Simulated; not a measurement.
**Defect calculation, host WS2**

Computed with an electronic-structure code, DFT PBE+D3(BJ), scalar-relativistic, plane waves, PAW. Settings: 420 eV cutoff, 3×3×2 k-mesh, shifted by half a step, Gaussian smearing of 0.01 eV, collinear spin in charge 0, +2 alone.

Host crystal, relaxed:

```
W S
1.0
     3.15411    0.00000    0.00000
    -1.57705    2.73154    0.00000
     0.00000    0.00000   12.14450
W S
2 4
Direct
  0.33333 0.66667 0.75000
  0.66667 0.33333 0.25000
  0.33333 0.66667 0.12033
  0.66667 0.33333 0.62033
  0.33333 0.66667 0.37967
  0.66667 0.33333 0.87967
```

Supercell of 24 atoms, rows in host cell vectors: 2 0 0; -2 -2 0; 0 0 -1. Atoms relax at the host's cell from a start displaced at random by 0.06 Å near the defect, so other minima may exist. The cell is small, so energies carry finite-size errors of tenths of an eV. The host's Kohn–Sham gap is 0.88 eV. Atoms are taken from and returned to the elements' standard states. Charged cells are corrected for image charges with the computed static dielectric tensor (mean 11.7) and aligned with the host's potential at far atoms (alignment terms reach 0.44 eV; the program doubts the alignment in some charges, where it is up to 0.44 eV). No band-filling term is added, and the Fermi level counts from the host's valence band top.

Spin-orbit coupling is left out, which matters for the bands and energies of heavy elements.

The defect is an interstitial at (0.000, 0.000, 0.192) of the host cell.

```tsv
charge	E_f at the valence band top (eV)	over the neutral state (eV)	moment (μB)	largest move (Å)	atoms near the site
+3	3.53	-0.39	0.00	0.73	3 S at 1.86 Å, 3 W at 2.39 Å
+2	3.72	-0.20	0.49	0.71	2 S at 1.85 Å, 1 S at 1.86 Å, 1 W at 2.38 Å, 2 W at 2.39 Å
+1	3.66	-0.26	0.00	0.41	3 S at 1.90 Å, 3 W at 2.32 Å
0	3.92	0.00	0.33	0.48	3 S at 1.88 Å, 3 W at 2.36 Å
```

Among the charges computed the stable one is +3 at the valence band top, changing to +1 at 0.06 eV, changing to 0 at 0.26 eV. In charge +3, +2, +1, 0 the cell has partly filled bands: a level of the defect may be part filled, the carrier may sit in the host's bands, or levels may cross between the k points, so transitions that involve it are doubtful. Without the alignment that the program doubts, the level (+3/+2) would lie at -0.38 eV, outside the gap, so these runs don't decide whether the defect changes charge there. Other sites of the defect weren't tried. Fractional moments come from partly filled bands of the small cell.

Q: Which element is it? Judge by the nearest distance in charge 0 and covalent radii.
A. Sr
B. Ru
C. K
D. Au
E. B

A: E. The nearest neighbour is S at 1.88 Å, and the summed covalent radii with S are 2.41 Å for Au, 1.89 Å for B, 3.08 Å for K, 2.51 Å for Ru, 3.00 Å for Sr, so B fits best. Bonds can miss such sums by a tenth of an ångström or more.

Wall-clock times, where recorded: PBE+D3(BJ) single point (24 atoms), 1.3 s on 4 threads of AMD EPYC 9R45 (Zen 5); PBE+D3(BJ) relaxation (4 runs, 25 atoms), 2.1 to 14 min each on 4 threads of virtual AMD Turin (Zen 5). Launch command: `dft run input.yaml --threads 4 --pin off --max-ram 10240MiB --backend cpu --events-out ev --progress --plain --runs-dir out`. The times give a sense of scale, and aren't a controlled comparison. The machines were shared, and the program was a development build.
